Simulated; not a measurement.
## KAg2PS4 single point

input.yaml

```yaml
crystal:
  lattice:
    - [-3.293462, 3.293462, 4.047672]
    - [3.293462, -3.293462, 4.047672]
    - [3.293462, 3.293462, -4.047672]
  atoms:
    - { symbol: K, position: [0.5, 0.5, 0.0] }
    - { symbol: Ag, position: [0.75, 0.25, 0.5] }
    - { symbol: Ag, position: [0.25, 0.75, 0.5] }
    - { symbol: P, position: [0.0, 0.0, 0.0] }
    - { symbol: S, position: [0.32111, 0.32111, 0.36262] }
    - { symbol: S, position: [0.67889, 0.04151, 0.0] }
    - { symbol: S, position: [0.95849, 0.95849, 0.63738] }
    - { symbol: S, position: [0.04151, 0.67889, 0.0] }
  symmetry: { tolerance: 0.0003 }
kpoints:
  mp_grid: { grid: [6, 6, 6], shift: [0, 0, 0] }
  band_path:
    path:
      - [0.0, 0.0, 0.0]
      - [0.0, 0.0, 0.5]
      - [0.25, 0.25, 0.25]
      - [0.0, 0.5, 0.0]
      - [0.0, 0.0, 0.0]
      - [0.5, 0.5, -0.5]
      - [0.41551399, 0.58448601, -0.41551399]
      - [-0.41551399, 0.41551399, 0.41551399]
      - [0.0, 0.0, 0.0]
      - [0.0, 0.0, 0.5]
      - [-0.33102797, 0.33102797, 0.5]
    npoints: 6
magnetization:
  spin_polarized: false
scf:
  occupations: { method: fermi_dirac, width: 0.049 }
  lower_state_search: "off"
  max_iter: 200
hamiltonian:
  pseudopotentials: { kind: paw }
  xc: pbe
basis:
  ecutwfc: 420
  fft_grid_basis: typed
output:
  forces: true
  stress: true
  eigenvalues: true
  bader: true
  populations: true
  elf: true
  write_potential: true
  volumetric_format: npy
  dos:
    e_range: [-12, 8]
    de: 0.05
    projected: { site_lists: { Ag: [Ag], K: [K], P: [P], S: [S] } }
checkpoint:
  read: saved_state
```

Run as

```sh
dft run input.yaml --threads 1 --pin off --max-ram 2560MiB --backend cpu --events-out ev --progress --plain --runs-dir out
```

The run starts from an earlier solution of this cell. 

Output (shortened):

```
Pseudopotentials: kind: paw
Pseudopotential: K, paw, valence charge 9, recommended cutoff 420 eV (normal), K.paw
Pseudopotential: Ag, paw, valence charge 19, recommended cutoff 420 eV (normal), Ag.paw
Pseudopotential: P, paw, valence charge 5, recommended cutoff 420 eV (normal), P.paw
Pseudopotential: S, paw, valence charge 6, recommended cutoff 420 eV (normal), S.paw
Functional definition: PBE
  exchange = pbe_x(kappa = kappa, mu = beta*pi^2/3)
  correlation = pbe_c(beta = beta)
Crystal: 8 atoms, lattice volume = 175.619 Å³
Basis set: ecut = 420 eV, 3429 PW (Γ), exchange–correlation on 90×90×90 points (8 copies of the dense FFT grid, shifted against one another)
Bands: 46, of which v1, the nominal top of the filled ones, is band 38 counted from 1 (37 counted from 0)
Symmetry: 8 space group operations
Space group: I-42m (ITA 121), of the structure as read, at distance tolerance 1.7e-3 Å
k-points: 30 of 216 (time reversal used)
Initial density: read from a saved state, or passed on in memory by an earlier SCF of this step, an earlier step, the calling program or the single point that the run made first
Functional: x = pbe(κ = 0.804, μ = 0.2195), c = pbe(β = 0.0667)
SCF iter   1: F=—  Δρ=3.86e-4  dr2=4.39e-4
SCF iter   2: F=—  Δρ=2.24e-4  dr2=1.51e-4
SCF iter   3: F=—  Δρ=6.95e-5  dr2=1.91e-5
SCF iter   4: F=—  Δρ=1.89e-5  dr2=8.38e-7
SCF iter   5: F=—  Δρ=1.23e-5  dr2=2.39e-7
SCF iter   6: F=-21086.5837 eV  Δρ=3.05e-6  dr2=1.83e-8
Free energy (F): -21086.5837 eV
Harris-Foulkes:  -21086.5837 eV  (|F-HF|=1.34e-9)
Internal energy: -21086.5837 eV  (E = F + TS)
E sigma→0 (E₀):  -21086.5837 eV
Entropy (-TS):    0.0000 eV (-0.000 meV/atom)
Fermi energy:    8.1264 eV
--- Per-component energies (eV) ---
  E_band       = -870.1609
  E_kinetic    = 1816.5510
  E_local      = -8104.6721  (includes V_loc(G=0)·N_el)
  E_nonlocal   = 322.8976
  E_hartree    = 3513.1660
  E_xc         = -956.4702
  E_vxc        = -1047.2085  (∫ρ·V_xc dr)
  E_paw        = -11559.6823  (= ΣΔE_a)
  E_vpaw       = -884.0504  (= ΣTr[D̂ρ^β])
  E_aug_tail   = 0.0006  (compensation charges beyond the density's cutoff)
  E_ewald      = -6118.3743
  E_smearing   =  0.0000  (= −TS)
--- Stress (GPa, compression-positive) ---
        3.4943       0.0000       0.0000
        0.0000       3.4943       0.0000
        0.0000       0.0000       3.4866
  P = ⅓ Tr σ = 3.4917 GPa (34.917 kbar)
--- Löwdin populations: 8 sites ---
  site symbol       q [e]
     0      K      8.3070
     1     Ag     18.4436
     2     Ag     18.4436
     3      P      4.0680
     4      S      6.5186
     5      S      6.5186
     6      S      6.5186
     7      S      6.5186
  spilling = 0.0087 (of n_electrons = 76.0000)
--- Bader charges: 8 sites ---
  site symbol  charge [e]  shift [e]
     0      K      0.8135     0.0000
     1     Ag      0.3886     0.0026
     2     Ag      0.3885     0.0026
     3      P      1.5332     0.0107
     4      S     -0.7810     0.0040
     5      S     -0.7809     0.0040
     6      S     -0.7809     0.0040
     7      S     -0.7810     0.0040
```

Absolute energies hang on the potentials; compare differences alone.

Origin: a database entry at a rescaled volume.

Cost: the run behind this (8 atoms in its input) took 2 min of wall time on one thread (processor not recorded). The program was a development build.
